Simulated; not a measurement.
Ca:

```xyz
1
Lattice="0.0000 2.7942 2.7942 2.7942 0.0000 2.7942 2.7942 2.7942 0.0000" Properties=species:S:1:pos:R:3 pbc="T T T"
Ca    0.0000    0.0000    0.0000
```

Base run:

```yaml
Program: an electronic-structure code
Functional: PBE
Potentials_or_basis: all-electron LAPW, scalar-relativistic
Cutoff: 79 eV (chosen from the basis error)
Basis_error_allowed: 0.001 eV/atom
k_mesh: 8 × 8 × 8
Occupations: fermi-dirac, width 0.05 eV
Spin: no spin polarisation
```

Its results: pressure -0.6 GPa.

Problem. After a change of settings the same cell gave: pressure -1.2 GPa. Which change was it?
A. functional from PBE to LDA
B. functional from PBE to r2SCAN
C. functional from PBE to PBEsol

Solution. C.

PBEsol binds more tightly than PBE, so the same cell stands under less pressure.

Cost: 4 timed runs behind this needed 1.4 to 2.2 s of wall time each, on one thread of Intel Xeon Platinum 8488C (Sapphire Rapids). The hosts were shared with other jobs. The program was a development build.
